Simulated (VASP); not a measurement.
Set up this calculation in VASP 6.6.1, as an ASE script.

- Task: single point
- Functional: PBEsol
- Potentials or basis: VASP PAW PBE potentials, release 64 (Sn_d, S)
- Cutoff: 520 eV
- k mesh: 8 × 8 × 5
- Occupations: gaussian, width 0.1 eV
- Spin: no spin polarisation
- Further INCAR settings: ALGO = Normal; EDIFF = 1.00e-06; NBANDS = 20

The system is SnS2 (Berndtite-2T).

```
Sn S
1.0
     3.63900    0.00000    0.00000
    -1.81950    3.15147    0.00000
     0.00000    0.00000    5.86800
Sn S
1 2
Direct
  0.00000 0.00000 0.00000
  0.66667 0.33333 0.75000
  0.33333 0.66667 0.25000
```

The input as run:

run.py

```python
from ase import Atoms
from ase.calculators.vasp import Vasp
from ase.dft.bandgap import bandgap

atoms = Atoms(
    ['Sn', 'S', 'S'],
    cell=[[3.639, 0.0, 0.0], [-1.8195, 3.1514664444, 0.0], [0.0, 0.0, 5.868]],
    scaled_positions=[[0.0, 0.0, 0.0], [0.6666666667, 0.3333333333, 0.75], [0.3333333333, 0.6666666667, 0.25]],
    pbc=True,
)
calc = Vasp(
    directory='calc',
    xc='pbesol',
    pp='PBE',
    setups='materialsproject',
    prec='Accurate',
    encut=520,
    ediff=1e-06,
    ismear=0,
    sigma=0.1,
    lreal=False,
    lasph=True,
    nelm=100,
    algo='Normal',
    isif=2,
    lwave=False,
    lcharg=False,
    kpts=[8, 8, 5],
    gamma=True,
    nbands=20,
)
atoms.calc = calc

print('energy (eV):', atoms.get_potential_energy())
print('free energy (eV):', atoms.get_potential_energy(force_consistent=True))
print('forces (eV/A):')
print(atoms.get_forces())
print('stress (eV/A^3, Voigt):', atoms.get_stress())
print('Fermi level (eV):', calc.get_fermi_level())
gap, top, bottom = bandgap(calc)
print('band gap (eV):', gap, 'from (spin, k, band)', top, 'to', bottom)
```

Potentials or basis: VASP PAW PBE potentials, release 64 (Sn_d, S).

Run with:

```bash
$ python run.py
```

Results of the run:

| Quantity | Value |
| --- | --- |
| Pressure | 1.1 GPa |
| Largest force | 0.098 eV/Å |
| Band gap on the k mesh | 1.39 eV, indirect (least direct gap 1.87 eV) |

Caveat: the PAW data sets were made with another functional, which shifts forces and pressure a little; spin-orbit coupling is left out, which moves the levels of the heavy elements; an odd mesh through Γ misses points on the zone boundary, where band edges often lie; this functional lacks dispersion, which binds the layers, so the pressure and a relaxed spacing across them are unreliable.

It took 42 s on 1 thread of Intel(R) Xeon(R) Platinum 8559C (Emerald Rapids), with other jobs on the host, peak memory 0.19 GiB.
